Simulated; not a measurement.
Input file:

```yaml
crystal:
  lattice:
    - [0.0, 3.5195, 3.5195]
    - [3.5195, 0.0, 3.5195]
    - [3.5195, 3.5195, 0.0]
  atoms:
    - { symbol: Sc, position: [0.5, 0.5, 0.5], spin: -0.5 }
    - { symbol: Sc, position: [0.75, 0.75, 0.75], spin: -0.5 }
    - { symbol: Fe, position: [0.125, 0.125, 0.125], spin: 2.1 }
    - { symbol: Fe, position: [0.625, 0.125, 0.125], spin: 2.1 }
    - { symbol: Fe, position: [0.125, 0.125, 0.625], spin: 2.1 }
    - { symbol: Fe, position: [0.125, 0.625, 0.125], spin: 2.1 }
basis:
  ecutwfc: 420
kpoints:
  mp_grid: { grid: [10, 10, 10] }
hamiltonian:
  xc: pbe
scf:
  occupations: { method: gaussian, width: 0.1 }
output:
  forces: true
  stress: true
  eigenvalues: true
  populations: true
magnetization:
  spin_polarized: true
relax:
  adjacent_minimum: "off"
  f_tol: 0.005
  max_steps: 80
  cell: { stress_tol: 0.05 }
```

It can be run as
```bash
dft run input.yaml --threads 1 --pin off --backend cpu --events-out ev --progress --plain --runs-dir out  # memory cap (--max-ram) not shown
```

Computed with DFT PBE, scalar-relativistic, plane waves, PAW.

Part of what the program printed, abridged:

```
Pseudopotentials: kind: paw
Pseudopotential: Sc, paw, valence charge 11, recommended cutoff 420 eV (normal)
Pseudopotential: Fe, paw, valence charge 16, recommended cutoff 420 eV (normal)
Functional definition: PBE
Crystal: 6 atoms, lattice volume = 87.191 Å³
Basis set: ecut = 420 eV, 1687 PW (Γ), exchange–correlation on 72×72×72 points (8 copies of the dense FFT grid, shifted against one another)
Bands: 58, of which v1, the nominal top of the filled ones, is band 43 counted from 1 (42 counted from 0)
Symmetry: 48 space group operations
Space group: Fd-3m (ITA 227), of the structure as read, at distance tolerance 4.4e-5 Å
Magnetic group: BNS 227.128 (UNI 1630), of the structure as read, at distance tolerance 4.4e-5 Å
k-points: 47 of 1000
Initial density: superposition of atomic densities (chi_scale 0.1, normalization cell)
Starting moments: Σ|m| = 9.4 μB on 6 of 6 sites
Initial wavefunctions: pseudopotential atomic-orbital guess
Functional: x = pbe(κ = 0.804, μ = 0.21951497), c = pbe(β = 0.06672455)
SCF iter   1: F=—  HF=-22195.200670 eV  |F-HF|=—  |Δ(HF+E_count)|=         —  Δρ=4.73e-2 (↑4.62e-2 ↓4.73e-2) dr2=4.71e0  dr2_m=2.04e-1  M=6.075 μB ∫|m|=8.440 μB  β_m=0.30  ethr=3.10e-3  ⟨swp⟩=4.1  Hψ=15797  notcnv=0  defer=1
Mixer restart at iter 1: flushing history
spin=Collinear: Kerker preconditioning applied to the charge; magnetization (m = ρ↑ − ρ↓) channel mixes plain (no charge-response kernel on spin).
SCF iter   2: F=—  HF=-22193.382913 eV  |F-HF|=—  |Δ(HF+E_count)|=    1.82e0  Δρ=2.38e-2 (↑1.26e-2 ↓2.38e-2) dr2=1.53e0  dr2_m=1.10e-1  M=6.140 μB ∫|m|=8.615 μB  β_m=0.36  ethr=3.10e-3  ⟨swp⟩=2.0  Hψ=8480  notcnv=0  defer=659
SCF iter   3: F=—  HF=-22194.077088 eV  |F-HF|=—  |Δ(HF+E_count)|=   6.94e-1  Δρ=1.61e-2 (↑1.11e-2 ↓1.61e-2) dr2=1.32e0  dr2_m=5.33e-2  M=6.071 μB ∫|m|=8.683 μB  β_m=0.68  ethr=1.77e-3  ⟨swp⟩=2.0  Hψ=6166  notcnv=0  defer=659
SCF iter   4: F=—  HF=-22195.235362 eV  |F-HF|=—  |Δ(HF+E_count)|=    1.16e0  Δρ=8.88e-3 (↑8.88e-3 ↓7.91e-3) dr2=4.92e-1  dr2_m=2.41e-3  M=5.782 μB ∫|m|=8.821 μB  β_m=0.83  ethr=1.53e-3  ⟨swp⟩=3.1  Hψ=8515  notcnv=0  defer=659
SCF iter   5: F=—  HF=-22195.140813 eV  |F-HF|=—  |Δ(HF+E_count)|=   9.45e-2  Δρ=9.03e-3 (↑9.03e-3 ↓7.93e-3) dr2=2.20e-1  dr2_m=1.08e-3  M=5.614 μB ∫|m|=8.876 μB  β_m=0.91  ethr=5.73e-4  ⟨swp⟩=2.3  Hψ=8572  notcnv=0  defer=618
SCF iter   6: F=—  HF=-22195.188745 eV  |F-HF|=—  |Δ(HF+E_count)|=         —  Δρ=4.75e-3 (↑3.02e-3 ↓4.75e-3) dr2=5.14e-2  dr2_m=9.51e-4  M=5.662 μB ∫|m|=9.004 μB  β_m=0.91  ethr=2.56e-4  ⟨swp⟩=2.0  Hψ=7697  notcnv=0  defer=618
Mixer restart at iter 6: flushing history
SCF iter   7: F=—  HF=-22195.205799 eV  |F-HF|=—  |Δ(HF+E_count)|=   1.71e-2  Δρ=7.47e-3 (↑7.47e-3 ↓1.97e-3) dr2=3.80e-2  dr2_m=7.46e-3  M=5.740 μB ∫|m|=9.139 μB  β_m=0.67  ethr=5.98e-5  ⟨swp⟩=2.0  Hψ=9924  notcnv=0  defer=618
SCF iter   8: F=—  HF=-22195.193474 eV  |F-HF|=—  |Δ(HF+E_count)|=   1.23e-2  Δρ=1.71e-3 (↑1.71e-3 ↓7.02e-4) dr2=1.40e-3  dr2_m=8.21e-4  M=5.708 μB ∫|m|=9.103 μB  β_m=0.85  ethr=4.42e-5  ⟨swp⟩=2.0  Hψ=8486  notcnv=0  defer=619
SCF iter   9: F=—  HF=-22195.193248 eV  |F-HF|=—  |Δ(HF+E_count)|=   2.26e-4  Δρ=1.33e-3 (↑1.33e-3 ↓5.42e-4) dr2=2.08e-3  dr2_m=1.33e-4  M=5.709 μB ∫|m|=9.112 μB  β_m=0.92  ethr=1.63e-6  ⟨swp⟩=2.0  Hψ=7338  notcnv=0  defer=619
SCF iter  10: F=—  HF=-22195.193224 eV  |F-HF|=—  |Δ(HF+E_count)|=   2.36e-5  Δρ=3.61e-4 (↑3.61e-4 ↓5.81e-5) dr2=1.08e-4  dr2_m=2.00e-5  M=5.703 μB ∫|m|=9.105 μB  β_m=0.94  ethr=1.63e-6  ⟨swp⟩=2.0  Hψ=7096  notcnv=0  defer=619
SCF iter  11: F=—  HF=-22195.193204 eV  |F-HF|=—  |Δ(HF+E_count)|=   1.96e-5  Δρ=7.00e-5 (↑7.00e-5 ↓1.16e-5) dr2=5.69e-6  dr2_m=7.97e-7  M=5.702 μB ∫|m|=9.107 μB  β_m=0.97  ethr=1.25e-7  ⟨swp⟩=2.0  Hψ=6974  notcnv=0  defer=619
SCF iter  12: F=—  HF=-22195.193204 eV  |F-HF|=—  |Δ(HF+E_count)|=   1.23e-7  Δρ=8.35e-6 (↑8.35e-6 ↓4.39e-6) dr2=7.54e-8  dr2_m=6.86e-9  M=5.702 μB ∫|m|=9.108 μB  β_m=0.91  ethr=6.62e-9  ⟨swp⟩=2.1  Hψ=8140  notcnv=0  defer=619
SCF iter  13: F=—  HF=-22195.193204 eV  |F-HF|=—  |Δ(HF+E_count)|=   8.55e-9  Δρ=2.35e-6 (↑1.40e-6 ↓2.35e-6) dr2=1.76e-8  dr2_m=1.08e-9  M=5.702 μB ∫|m|=9.108 μB  β_m=0.96  ethr=8.77e-11  ⟨swp⟩=2.0  Hψ=8547  notcnv=0  defer=619
SCF iter  14: F=-22195.193204 eV  HF=-22195.193204 eV  |F-HF|=3.53e-8  |Δ(HF+E_count)|=   9.40e-9  Δρ=3.02e-6 (↑3.02e-6 ↓2.77e-6) dr2=3.83e-8  dr2_m=6.55e-11  M=5.702 μB ∫|m|=9.108 μB  ethr=2.04e-11  ⟨swp⟩=7.6  Hψ=18368  notcnv=0
SCF 1 converged in 14 iterations: F = -22195.193204 eV  dr2 = 3.83e-8
relax step   1: F+E_penalty+E_count = -22195.19320435 eV  Δ(F+E_penalty+E_count) = +0.000e0 eV  max|allowed force component| = 9.252e-18 eV/Å  Δτ_max = 0.0000 Å  P = -4.241 GPa  Ω = 87.191 Å³  (14 SCF iters, dr2 threshold 1.00e-7 eV, accepted)
Crystal: 6 atoms, lattice volume = 84.481 Å³
Basis set: ecut = 420 eV, 1639 PW (Γ), exchange–correlation on 72×72×72 points (8 copies of the dense FFT grid, shifted against one another)
Initial density: handed on by an earlier stage of this run
Starting moments: Σ|m| = 9.4 μB on 6 of 6 sites; this step starts from the density that it was given
Initial wavefunctions: those handed on with the density
SCF iter   1: F=—  HF=-22195.244224 eV  |F-HF|=—  |Δ(HF+E_count)|=         —  Δρ=1.19e-2 (↑1.19e-2 ↓4.79e-3) dr2=3.90e-2  dr2_m=5.07e-2  M=5.485 μB ∫|m|=8.628 μB  β_m=0.30  ethr=4.45e-5  ⟨swp⟩=1.0  Hψ=21400  notcnv=0
spin=Collinear: Kerker preconditioning applied to the charge; magnetization (m = ρ↑ − ρ↓) channel mixes plain (no charge-response kernel on spin).
SCF iter   2: F=—  HF=-22195.227367 eV  |F-HF|=—  |Δ(HF+E_count)|=   1.69e-2  Δρ=6.47e-3 (↑6.47e-3 ↓4.01e-3) dr2=6.42e-3  dr2_m=2.05e-2  M=5.503 μB ∫|m|=8.650 μB  β_m=0.49  ethr=4.45e-5  ⟨swp⟩=2.0  Hψ=7866  notcnv=0
SCF iter   3: F=—  HF=-22195.229916 eV  |F-HF|=—  |Δ(HF+E_count)|=   2.55e-3  Δρ=2.01e-3 (↑2.01e-3 ↓1.94e-3) dr2=2.37e-4  dr2_m=2.94e-3  M=5.491 μB ∫|m|=8.631 μB  β_m=0.64  ethr=7.46e-6  ⟨swp⟩=1.5  Hψ=6127  notcnv=0
SCF iter   4: F=—  HF=-22195.234355 eV  |F-HF|=—  |Δ(HF+E_count)|=   4.44e-3  Δρ=6.70e-4 (↑4.86e-4 ↓6.70e-4) dr2=1.16e-3  dr2_m=1.89e-5  M=5.480 μB ∫|m|=8.614 μB  β_m=0.82  ethr=2.76e-7  ⟨swp⟩=2.0  Hψ=9532  notcnv=0
SCF iter   5: F=—  HF=-22195.235347 eV  |F-HF|=—  |Δ(HF+E_count)|=   9.92e-4  Δρ=2.12e-4 (↑2.12e-4 ↓1.97e-4) dr2=2.37e-4  dr2_m=6.77e-6  M=5.468 μB ∫|m|=8.596 μB  β_m=0.91  ethr=2.76e-7  ⟨swp⟩=2.0  Hψ=9545  notcnv=0
SCF iter   6: F=—  HF=-22195.235311 eV  |F-HF|=—  |Δ(HF+E_count)|=   3.65e-5  Δρ=1.00e-4 (↑9.38e-5 ↓1.00e-4) dr2=6.15e-5  dr2_m=2.03e-7  M=5.468 μB ∫|m|=8.595 μB  β_m=0.95  ethr=2.75e-7  ⟨swp⟩=2.0  Hψ=7232  notcnv=0
SCF iter   7: F=—  HF=-22195.235281 eV  |F-HF|=—  |Δ(HF+E_count)|=   2.91e-5  Δρ=7.18e-5 (↑1.89e-5 ↓7.18e-5) dr2=7.41e-6  dr2_m=8.71e-7  M=5.466 μB ∫|m|=8.594 μB  β_m=0.97  ethr=7.15e-8  ⟨swp⟩=2.0  Hψ=7270  notcnv=0
SCF iter   8: F=—  HF=-22195.235302 eV  |F-HF|=—  |Δ(HF+E_count)|=   2.05e-5  Δρ=5.92e-5 (↑2.08e-5 ↓5.92e-5) dr2=7.91e-6  dr2_m=3.02e-7  M=5.466 μB ∫|m|=8.595 μB  β_m=0.99  ethr=8.62e-9  ⟨swp⟩=2.1  Hψ=7696  notcnv=0
SCF iter   9: F=—  HF=-22195.235309 eV  |F-HF|=—  |Δ(HF+E_count)|=   6.91e-6  Δρ=2.01e-5 (↑5.05e-6 ↓2.01e-5) dr2=8.36e-7  dr2_m=5.77e-8  M=5.467 μB ∫|m|=8.597 μB  β_m=0.99  ethr=8.62e-9  ⟨swp⟩=2.0  Hψ=7270  notcnv=0
SCF iter  10: F=—  HF=-22195.235309 eV  |F-HF|=—  |Δ(HF+E_count)|=   5.40e-7  Δρ=3.91e-6 (↑3.91e-6 ↓2.27e-6) dr2=4.36e-8  dr2_m=7.61e-10  M=5.468 μB ∫|m|=8.598 μB  β_m=1.00  ethr=9.72e-10  ⟨swp⟩=2.0  Hψ=8035  notcnv=0
SCF iter  11: F=—  HF=-22195.235310 eV  |F-HF|=—  |Δ(HF+E_count)|=   1.00e-7  Δρ=1.30e-5 (↑1.27e-5 ↓1.30e-5) dr2=7.29e-7  dr2_m=1.17e-9  M=5.468 μB ∫|m|=8.598 μB  β_m=0.87  ethr=5.07e-11  ⟨swp⟩=2.0  Hψ=7196  notcnv=0
SCF iter  12: F=-22195.235309 eV  HF=-22195.235309 eV  |F-HF|=3.96e-7  |Δ(HF+E_count)|=   2.27e-8  Δρ=1.02e-5 (↑7.99e-6 ↓1.02e-5) dr2=4.21e-7  dr2_m=1.57e-9  M=5.468 μB ∫|m|=8.598 μB  ethr=5.07e-11  ⟨swp⟩=1.6  Hψ=11968  notcnv=0
SCF 2 converged in 12 iterations: F = -22195.235309 eV  dr2 = 4.21e-7
relax step   2: F+E_penalty+E_count = -22195.23530909 eV  Δ(F+E_penalty+E_count) = -4.210e-2 eV  max|allowed force component| = 2.274e-17 eV/Å  Δτ_max = 0.0000 Å  P = -0.503 GPa  Ω = 84.481 Å³  energy of the carried Pulay correction = +1.075e-3 eV  (12 SCF iters, dr2 threshold 6.00e-7 eV, accepted)
Crystal: 6 atoms, lattice volume = 84.130 Å³
SCF iter   1: F=—  HF=-22195.236115 eV  |F-HF|=—  |Δ(HF+E_count)|=         —  Δρ=1.62e-3 (↑1.62e-3 ↓6.59e-4) dr2=7.04e-4  dr2_m=9.43e-4  M=5.437 μB ∫|m|=8.535 μB  β_m=0.65  ethr=7.52e-7  ⟨swp⟩=2.1  Hψ=20581  notcnv=0
spin=Collinear: Kerker preconditioning applied to the charge; magnetization (m = ρ↑ − ρ↓) channel mixes plain (no charge-response kernel on spin).
SCF iter   2: F=—  HF=-22195.235758 eV  |F-HF|=—  |Δ(HF+E_count)|=   3.57e-4  Δρ=5.47e-4 (↑2.36e-4 ↓5.47e-4) dr2=2.43e-4  dr2_m=2.90e-5  M=5.444 μB ∫|m|=8.543 μB  β_m=0.46  ethr=7.52e-7  ⟨swp⟩=2.0  Hψ=9387  notcnv=0
SCF iter   3: F=—  HF=-22195.235870 eV  |F-HF|=—  |Δ(HF+E_count)|=   1.12e-4  Δρ=3.53e-4 (↑3.53e-4 ↓3.19e-4) dr2=4.91e-6  dr2_m=8.55e-5  M=5.438 μB ∫|m|=8.535 μB  β_m=0.63  ethr=2.82e-7  ⟨swp⟩=2.0  Hψ=9105  notcnv=0
SCF iter   4: F=—  HF=-22195.235942 eV  |F-HF|=—  |Δ(HF+E_count)|=   7.17e-5  Δρ=1.69e-4 (↑8.94e-5 ↓1.69e-4) dr2=7.24e-6  dr2_m=1.27e-5  M=5.436 μB ∫|m|=8.533 μB  β_m=0.78  ethr=5.70e-9  ⟨swp⟩=2.3  Hψ=9447  notcnv=0
SCF iter   5: F=—  HF=-22195.235972 eV  |F-HF|=—  |Δ(HF+E_count)|=   3.07e-5  Δρ=5.11e-5 (↑3.17e-5 ↓5.11e-5) dr2=1.61e-6  dr2_m=1.24e-6  M=5.435 μB ∫|m|=8.530 μB  β_m=0.89  ethr=5.70e-9  ⟨swp⟩=2.5  Hψ=9140  notcnv=0
SCF iter   6: F=—  HF=-22195.235975 eV  |F-HF|=—  |Δ(HF+E_count)|=   2.85e-6  Δρ=8.10e-6 (↑3.60e-6 ↓8.10e-6) dr2=1.53e-7  dr2_m=1.62e-8  M=5.434 μB ∫|m|=8.529 μB  β_m=0.92  ethr=1.87e-9  ⟨swp⟩=2.0  Hψ=7637  notcnv=0
SCF iter   7: F=—  HF=-22195.235975 eV  |F-HF|=—  |Δ(HF+E_count)|=   2.65e-8  Δρ=2.61e-6 (↑1.73e-6 ↓2.61e-6) dr2=9.64e-9  dr2_m=1.74e-9  M=5.434 μB ∫|m|=8.529 μB  β_m=0.86  ethr=1.78e-10  ⟨swp⟩=2.0  Hψ=7830  notcnv=0
SCF iter   8: F=—  HF=-22195.235975 eV  |F-HF|=—  |Δ(HF+E_count)|=   3.59e-8  Δρ=2.36e-6 (↑6.91e-7 ↓2.36e-6) dr2=1.33e-8  dr2_m=5.86e-10  M=5.434 μB ∫|m|=8.529 μB  β_m=0.86  ethr=1.12e-11  ⟨swp⟩=2.0  Hψ=7984  notcnv=0
SCF iter   9: F=-22195.235975 eV  HF=-22195.235975 eV  |F-HF|=1.17e-7  |Δ(HF+E_count)|=   3.05e-8  Δρ=5.67e-6 (↑4.30e-6 ↓5.67e-6) dr2=1.23e-7  dr2_m=5.46e-10  M=5.434 μB ∫|m|=8.529 μB  ethr=1.12e-11  ⟨swp⟩=1.0  Hψ=13515  notcnv=0
SCF 3 converged in 9 iterations: F = -22195.235975 eV  dr2 = 1.23e-7
relax step   3: F+E_penalty+E_count = -22195.23597516 eV  Δ(F+E_penalty+E_count) = -6.661e-4 eV  max|allowed force component| = 1.715e-17 eV/Å  Δτ_max = 0.0000 Å  P = +0.027 GPa  Ω = 84.130 Å³  energy of the carried Pulay correction = +1.217e-3 eV  (9 SCF iters, dr2 threshold 6.00e-7 eV, accepted)
Initial wavefunctions: pseudopotential atomic-orbital guess (no wavefunctions were taken with the density)
SCF iter   1: F=—  HF=-22195.234843 eV  |F-HF|=—  |Δ(HF+E_count)|=         —  Δρ=3.41e-5 (↑2.83e-5 ↓3.41e-5) dr2=4.17e-7  dr2_m=4.07e-8  M=5.434 μB ∫|m|=8.529 μB  β_m=0.65  ethr=8.06e-9  ⟨swp⟩=3.3  Hψ=31777  notcnv=0
spin=Collinear: Kerker preconditioning applied to the charge; magnetization (m = ρ↑ − ρ↓) channel mixes plain (no charge-response kernel on spin).
SCF iter   2: F=—  HF=-22195.234844 eV  |F-HF|=—  |Δ(HF+E_count)|=   6.25e-7  Δρ=2.21e-5 (↑2.21e-5 ↓1.27e-5) dr2=3.11e-7  dr2_m=7.36e-8  M=5.434 μB ∫|m|=8.529 μB  β_m=0.54  ethr=4.84e-10  ⟨swp⟩=2.0  Hψ=9478  notcnv=0
SCF iter   3: F=—  HF=-22195.234844 eV  |F-HF|=—  |Δ(HF+E_count)|=   3.92e-8  Δρ=8.07e-6 (↑6.17e-6 ↓8.07e-6) dr2=2.24e-8  dr2_m=2.81e-9  M=5.434 μB ∫|m|=8.529 μB  β_m=0.55  ethr=3.62e-10  ⟨swp⟩=2.5  Hψ=8403  notcnv=0
SCF iter   4: F=—  HF=-22195.234844 eV  |F-HF|=—  |Δ(HF+E_count)|=   8.26e-8  Δρ=1.70e-6 (↑1.30e-6 ↓1.70e-6) dr2=1.00e-8  dr2_m=7.12e-10  M=5.434 μB ∫|m|=8.529 μB  β_m=0.78  ethr=2.60e-11  ⟨swp⟩=2.0  Hψ=9126  notcnv=0
SCF iter   5: F=—  HF=-22195.234844 eV  |F-HF|=—  |Δ(HF+E_count)|=   2.02e-8  Δρ=8.60e-7 (↑8.60e-7 ↓8.04e-7) dr2=4.72e-9  dr2_m=7.52e-11  M=5.434 μB ∫|m|=8.529 μB  β_m=0.89  ethr=1.17e-11  ⟨swp⟩=2.0  Hψ=7372  notcnv=0
SCF iter   6: F=—  HF=-22195.234844 eV  |F-HF|=—  |Δ(HF+E_count)|=  1.16e-10  Δρ=1.70e-7 (↑1.70e-7 ↓1.10e-7) dr2=2.17e-11  dr2_m=5.18e-12  M=5.434 μB ∫|m|=8.529 μB  β_m=0.92  ethr=5.49e-12  ⟨swp⟩=2.0  Hψ=7256  notcnv=0
SCF iter   7: F=—  HF=-22195.234844 eV  |F-HF|=—  |Δ(HF+E_count)|=  4.44e-10  Δρ=2.38e-7 (↑2.26e-7 ↓2.38e-7) dr2=2.21e-10  dr2_m=8.80e-13  M=5.434 μB ∫|m|=8.529 μB  β_m=0.92  ethr=1.00e-12  ⟨swp⟩=1.0  Hψ=5452  notcnv=0
SCF iter   8: F=—  HF=-22195.234844 eV  |F-HF|=—  |Δ(HF+E_count)|=  1.89e-10  Δρ=1.40e-7 (↑7.18e-8 ↓1.40e-7) dr2=6.80e-11  dr2_m=1.06e-12  M=5.434 μB ∫|m|=8.529 μB  β_m=0.96  ethr=1.00e-12  ⟨swp⟩=1.6  Hψ=5787  notcnv=0
SCF iter   9: F=—  HF=-22195.234844 eV  |F-HF|=—  |Δ(HF+E_count)|=  6.91e-11  Δρ=5.20e-8 (↑2.86e-8 ↓5.20e-8) dr2=1.09e-11  dr2_m=1.27e-13  M=5.434 μB ∫|m|=8.529 μB  β_m=0.98  ethr=1.00e-12  ⟨swp⟩=1.2  Hψ=5496  notcnv=0
SCF iter  10: F=-22195.234844 eV  HF=-22195.234844 eV  |F-HF|=4.73e-11  |Δ(HF+E_count)|=  2.55e-11  Δρ=1.07e-7 (↑9.47e-8 ↓1.07e-7) dr2=4.71e-11  dr2_m=9.56e-14  M=5.434 μB ∫|m|=8.529 μB  ethr=1.00e-12  ⟨swp⟩=2.0  Hψ=14274  notcnv=0
SCF 4 converged in 10 iterations: F = -22195.234844 eV  dr2 = 4.71e-11
SCF converged after 10 iterations
Magnetization: 5.4337 μB (45.7168 up, 40.2832 down)
Absolute magnetization: 8.5293 μB (∫|ρ↑−ρ↓|, with the PAW one-centre terms)
Spin contamination: 0.7202 ħ² per cell (⟨S²⟩ above its minimum at these occupations)
Per-site moments (μB) at R_I (Å): [(-0.40448438, 1.18950799), (-0.40448438, 1.18950799), (1.73587621, 1.01441582), (1.73587621, 1.01441582), (1.73587621, 1.01441582), (1.73587621, 1.01441582)]
Free energy (F): -22195.234844 eV
Harris-Foulkes:  -22195.234844 eV  (|F-HF|=4.73e-11)
Internal energy: -22195.208848 eV  (E = F + TS)
E sigma→0 (E₀):  -22195.221846 eV
Entropy (-TS):   -0.025995 eV (-4.333 meV/atom)
Fermi energy:    15.540452 eV
--- Per-component energies (eV) ---
  E_band       = -1226.134875
  E_kinetic    = 1935.740326
  E_local      = -11327.167820  (includes V_loc(G=0)·N_el)
  E_nonlocal   = 1030.793020
  E_hartree    = 4715.326882
  E_xc         = -684.315190
  E_vxc        = -871.004737  (∫ρ·V_xc dr)
  E_paw        = -7373.552600  (= ΣΔE_a)
  E_vpaw       = -1425.152056  (= ΣTr[D̂ρ^β])
  E_aug_tail   = 0.003359  (compensation charges beyond the density's cutoff)
  E_ewald      = -10492.036826
  E_smearing   = -0.025995  (= −TS)
--- Forces (eV/Å), atoms counted from 1 ---
  atom   1  Sc     0.00000000     0.00000000     0.00000000
  atom   2  Sc     0.00000000     0.00000000     0.00000000
  atom   3  Fe     0.00000000     0.00000000     0.00000000
  atom   4  Fe     0.00000000     0.00000000     0.00000000
  atom   5  Fe     0.00000000     0.00000000     0.00000000
  atom   6  Fe     0.00000000     0.00000000     0.00000000
--- Stress (GPa, compression-positive) ---
        0.026275       0.000000       0.000000
        0.000000       0.026275       0.000000
        0.000000       0.000000       0.026275
  P = ⅓ Tr σ = 0.0263 GPa (0.263 kbar)
--- Band table (eV; the first three rows and the last of 94) ---
  k-point 0 ↑: bands = ["-72.2185", "-72.1512", "-72.1512", "-72.1512", "-38.5422", "-38.3247", "-38.3247", "-38.3247", "-38.2575", "-38.2575", "-38.1058", "-38.1058", "-38.1058", "-38.0730", "-38.0730", "-38.0730", "-33.1083", "-33.0038", "-11.8402", "-11.8402", "-11.8402", "-11.6123", "-11.6123", "-11.6123", "8.3649", "11.0406", "11.8135", "11.8135", "11.8135", "12.5548", "12.5548", "12.5548", "12.7916", "12.7916", "14.5776", "14.5776", "14.5776", "14.5791", "14.5791", "14.5791", "14.6123", "14.6123", "15.4810", "15.4810", "15.7973", "15.7973", "15.7973", "16.0770", "16.0770", "16.0770", "16.9793", "17.6608", "17.6608", "17.6608", "19.8622", "19.8622", "22.4195", "22.4195"]
  k-point 1 ↑: bands = ["-72.2173", "-72.1524", "-72.1512", "-72.1512", "-38.5352", "-38.3230", "-38.3215", "-38.3215", "-38.2559", "-38.2559", "-38.1092", "-38.1092", "-38.1058", "-38.0820", "-38.0743", "-38.0743", "-33.1063", "-33.0057", "-11.8427", "-11.8427", "-11.8396", "-11.6138", "-11.6097", "-11.6097", "8.4700", "11.0876", "11.8261", "11.8443", "11.8443", "12.5172", "12.5816", "12.5816", "12.8133", "12.8133", "14.4631", "14.4631", "14.4635", "14.5198", "14.5198", "14.5733", "14.6006", "14.6006", "15.4141", "15.4141", "15.6659", "15.7734", "15.7734", "16.0769", "16.3477", "16.3477", "16.5358", "17.6251", "17.6251", "18.1008", "19.8319", "19.8319", "21.8414", "22.3065"]
  k-point 2 ↑: bands = ["-72.2138", "-72.1559", "-72.1512", "-72.1512", "-38.5163", "-38.3170", "-38.3135", "-38.3135", "-38.2504", "-38.2504", "-38.1205", "-38.1205", "-38.1080", "-38.1057", "-38.0768", "-38.0768", "-33.1005", "-33.0111", "-11.8490", "-11.8490", "-11.8391", "-11.6168", "-11.6031", "-11.6031", "8.7758", "11.2111", "11.8625", "11.9301", "11.9301", "12.4146", "12.6533", "12.6533", "12.8870", "12.8870", "14.1553", "14.2039", "14.2039", "14.3403", "14.3403", "14.5621", "14.6034", "14.6034", "15.0679", "15.1449", "15.1449", "16.0769", "16.1089", "16.1089", "16.2642", "16.6844", "16.6844", "17.5332", "17.5332", "18.6289", "19.7621", "19.7621", "20.9443", "21.9550"]
  k-point 46 ↓: bands = ["-70.1459", "-70.1459", "-70.1100", "-70.1100", "-36.4166", "-36.4166", "-36.2676", "-36.2676", "-36.2154", "-36.2154", "-36.1973", "-36.1973", "-36.1357", "-36.1357", "-36.1098", "-36.1098", "-33.3627", "-33.3627", "-12.2232", "-12.2232", "-12.0507", "-12.0507", "-11.8768", "-11.8768", "11.3470", "11.3470", "12.4313", "12.4313", "13.5918", "13.5918", "13.8893", "13.8893", "14.0854", "14.0854", "14.4387", "14.4387", "14.7440", "14.7440", "15.0633", "15.0633", "15.3292", "15.3292", "16.0243", "16.0243", "16.8032", "16.8032", "17.1859", "17.1859", "17.7172", "17.7172", "18.0567", "18.0567", "18.9000", "18.9000", "19.2483", "19.2483", "19.4118", "19.4118"]
--- Relaxed structure (3 steps of the walk, 3 accepted, 1 SCFs on fresh bases) ---
  F+E_penalty+E_count = -22195.23484385 eV   max|allowed force component| = 2.062e-17 eV/Å   (the final SCF, on the basis selected at the relaxed cell)
  cell:  # Å, volume = 84.1301 Å³
    - [0.0, 3.47781968, 3.47781968]
    - [3.47781968, 0.0, 3.47781968]
    - [3.47781968, 3.47781968, 0.0]
  atoms:
    - { symbol: Sc, position: [0.5, 0.5, 0.5] }
    - { symbol: Sc, position: [0.74999999, 0.74999999, 0.74999999] }
    - { symbol: Fe, position: [0.125, 0.125, 0.125] }
    - { symbol: Fe, position: [0.625, 0.125, 0.125] }
    - { symbol: Fe, position: [0.125, 0.125, 0.625] }
    - { symbol: Fe, position: [0.125, 0.625, 0.125] }
--- Löwdin populations: 6 sites ---
  site symbol q [e]    m [muB]
     0     Sc     10.7505    -0.6722
     1     Sc     10.7505    -0.6722
     2     Fe     15.8728     1.7794
     3     Fe     15.8728     1.7794
     4     Fe     15.8728     1.7794
     5     Fe     15.8728     1.7794
  spilling = 0.011719 (of n_electrons = 86.000000)
```

The relaxation met its thresholds.

Cost: the PBE cell relaxation behind this (6 atoms in its input) took 2.7 min (wall time) on one thread (processor not recorded). The program was a development build.
